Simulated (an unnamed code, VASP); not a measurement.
BN in VASP and in the unnamed code

Contents of INCAR:

```
SYSTEM = BN
ALGO = Fast
EDIFF = 1E-6
EDIFFG = -0.02
ENCUT = 600
GGA = RP
IBRION = 2
ISIF = 3
ISMEAR = -1
LASPH = .True.
LCHARG = .False.
LREAL = .False.
LWAVE = .False.
NELM = 100
NSW = 60
PREC = Accurate
SIGMA = 0.05
```

KPOINTS

```
k-points
0
Gamma
  12 12 12
  0 0 0
```

The input POSCAR:

```
BN
1.0
    1.2511217832      0.7223354983      3.3729344033
   -1.2511217832      0.7223354983      3.3729344033
    0.0000000000     -1.4446709966      3.3729344033
N B
1 1
Direct
    0.6672382000      0.6672382000      0.6672382000
    0.0003288000      0.0003288000      0.0003288000
```

The input input.yaml:

```yaml
crystal:
  lattice:
    - [1.2511217832, 0.7223354983, 3.3729344033]
    - [-1.2511217832, 0.7223354983, 3.3729344033]
    - [0.0, -1.4446709966, 3.3729344033]
  atoms:
    - { symbol: "N", position: [0.6672382, 0.6672382, 0.6672382] }
    - { symbol: B, position: [0.0003288, 0.0003288, 0.0003288] }
hamiltonian:
  xc: rpbe
  pseudopotentials: { kind: paw }
kpoints:
  mp_grid: { grid: [12, 12, 12] }
scf:
  occupations: { method: fermi_dirac, width: 0.05 }
output:
  forces: true
  stress: true
  eigenvalues: true
  write_density: true
  write_potential: true
  elf: true
  volumetric_format: npy
relax:
  f_tol: 0.01
  max_steps: 40
  cell: { stress_tol: 0.05 }
```

The cell is a database's computed one.

Alike in both runs: task relaxation of cell and atoms; functional RPBE; k mesh 12 × 12 × 12; occupations fermi-dirac, width 0.05 eV; no spin polarisation.

```csv
,VASP,unnamed code
version,VASP 6.6.1,unnamed code
potentials or method,"VASP PAW PBE potentials, release 64 (N, B)",unnamed-code PAW
plane-wave cutoff (eV),600,420
valence electrons in the cell,8,8
```

|  | VASP | unnamed code | unnamed code less VASP |
| --- | --- | --- | --- |
| gap on the k mesh at the Fermi level, each at its own relaxed structure (eV) | 4.59 | 4.26 | -0.330 |
| relaxed volume (Å³/atom) | 11.02 | 13.32 | +2.302 |
| relaxed cell length with the largest relative difference (Å) | 4.250 | 5.043 | +0.7926 |
| energy change over the relaxation (meV/atom) | -26 | -35 | -9.1 |

One of these differences is far larger than is usual between the two programs; its cause wasn't traced.

Caveats: the volume moved by over 15 %; the PAW data sets were made with another functional, which shifts forces and pressure a little (VASP); the plane-wave basis is chosen anew once the cell has moved, so the energies of steps on either side of that aren't comparable (unnamed code); the pressure holds a Pulay correction of +0.4 GPa for the finite cutoff (unnamed code); the PAW data sets come from PBE, with cores solved anew for the run's functional, which leaves a small shift of forces and pressure (unnamed code). A k mesh can miss the band edges. As with any semilocal functional, this RPBE gap is likely too small.

Run times:

- unnamed code: 76 s of wall time on 2 threads of an Arm Neoverse V2, started by `dft run input.yaml --threads 2 --pin off --max-ram 5632MiB --backend cpu --events-out ev --progress --plain --runs-dir out`.

Each time is that of a single run on a shared host, so it is rough. The unnamed code's time covers its whole relaxation, of 34 steps. The unnamed code was a development build. These times show the scale of the cost.
